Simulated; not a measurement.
# Se: the effect of functional

The system is Se.

```xyz
3
Lattice="4.2771 0.0000 0.0000 -2.1385 3.7041 0.0000 0.0000 0.0000 4.8525" Properties=species:S:1:pos:R:3 pbc="T T T"
Se    1.6565    2.8692    0.0000
Se   -0.4820    0.8349    3.2350
Se    0.9641    0.0000    1.6175
```

The cell isn't the ideal one: volume scaled by 0.94.

Alike in all runs:

| Property | Result |
| --- | --- |
| Program | unnamed code |
| Task | single point |
| Potentials or basis | all-electron LAPW, scalar-relativistic |
| Basis error allowed | 0.002 eV/atom |
| k mesh | 7 × 7 × 6 |
| Occupations | fermi-dirac, width 0.05 eV |
| Spin | no spin polarisation |

| functional | cutoff | gap on the mesh (eV) | pressure (GPa) | largest force (eV/Å) |
| --- | --- | --- | --- | --- |
| LDA | 317 eV (chosen from the basis error) | ? | ? | ? |
| PBEsol | 316 eV (chosen from the basis error) | 1.08 | 4.2 | 0.98 |
| r2SCAN | 316 eV (chosen from the basis error) | 1.41 | 5.7 | 0.73 |

What does the run with functional LDA give?

gap on the mesh 1.04 eV; pressure 2.6 GPa; largest force 0.89 eV/Å.

Caveats: an odd mesh through Γ misses points on the zone boundary, where band edges often lie.

Wall times with 3 atoms in the input: LDA single point, 29 s; PBEsol single point, 30 s; r2SCAN single point, 31 s. They ran on 2 threads of Arm Neoverse V2. The times give a sense of scale, and aren't a controlled comparison. The hosts were shared, so the times are rough. The program was a development build.
